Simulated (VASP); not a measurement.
## Ti: equation of state with PBEsol

The system is Ti.

```
Ti
1.0
    -1.64100    1.64100    1.64100
     1.64100   -1.64100    1.64100
     1.64100    1.64100   -1.64100
Ti
1
Direct
  0.00000 0.00000 0.00000
```

This isn't the form of Ti at room conditions, which is hcp.

| Item | Value |
| --- | --- |
| Program | VASP 6.6.1 |
| Task | equation of state |
| Functional | PBEsol |
| Potentials or basis | VASP PAW PBE potentials, release 64 (Ti_sv) |
| Cutoff | 520 eV |
| k mesh | 11 × 11 × 11 |
| Occupations | fermi-dirac, width 0.05 eV |
| Spin | no spin polarisation |

```json
{
 "Equilibrium volume": "16.49 Å³/atom (rough: see the caveat)",
 "Bulk modulus": "112 GPa (rough)"
}
```

Energy against volume, from the lowest point:
```csv
volume (Å³/atom),energy (meV/atom)
16.616,0.00
16.969,4.32
17.323,13.31
17.676,26.54
18.030,43.60
18.383,64.18
18.737,87.93
```

All runs of the series together: 69 s on 1 thread of Intel(R) Xeon(R) Platinum 8259CL CPU @ 2.50GHz (Skylake/Cascade Lake), with other jobs on the host.

Caveat: the minimum lies near or beyond the end of the volumes run; the PAW data sets were made with another functional, which shifts forces and pressure a little.
